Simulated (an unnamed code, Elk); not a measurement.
## Equation of state of Al under PBEsol

The structure is cubic, space group Im-3m (No. 229). Conventional cell: a = 3.182 Å, b = 3.182 Å, c = 3.182 Å, α = 90.00°, β = 90.00°, γ = 90.00°. Al (site symmetry m-3m) is surrounded by 8 Al at 2.76 Å.

This isn't the form of Al at room conditions, which is fcc.

The cell was scaled at fixed shape and fractions and run with Elk, all-electron APW+lo, large basis; PBEsol, k mesh 12 × 12 × 12 on the cell of 1 atom, fermi-dirac occupations of 0.05 eV, no spin polarisation, no spin-orbit coupling. Energies are those that the program minimises, any entropy of the smearing included. For a metal such a mesh isn't converged to the digits shown.

```tsv
V (Å³/atom)	energy over the lowest row (meV/atom)
15.1488	32.97
15.4711	?
15.7934	9.23
16.1157	2.97
16.4380	0.00
16.7603	0.03
17.0827	2.78
```

Question: Fit the third-order Birch-Murnaghan form, give V0, B0 and B′, and predict the energy left open.

Answer: With y = (V0/V)^(2/3), E = E0 + (9 V0 B0/16) [(y - 1)³ B′ + (y - 1)² (6 - 4y)]. Least squares through the rows shown give V0 = 16.5949 Å³/atom, E0 = -0.34 meV, B0 = 73.15 GPa (1 eV/Å³ = 160.218 GPa) and B′ = 3.84, with a largest miss of 0.00 meV. At V = 15.4711 the form with these constants gives 19.11 meV; the run gave 19.09 meV an atom. Other set-ups at this level, from all their volumes (Å³/atom, GPa): unnamed code, all-electron LAPW, scalar-relativistic: V0 16.592, B0 73.18.

Wall time of the runs: PBEsol equation of state in the unnamed code, 13 s on one thread of AMD EPYC 7R43 (Zen 3). The hosts were shared with other jobs. The unnamed code was a development build.
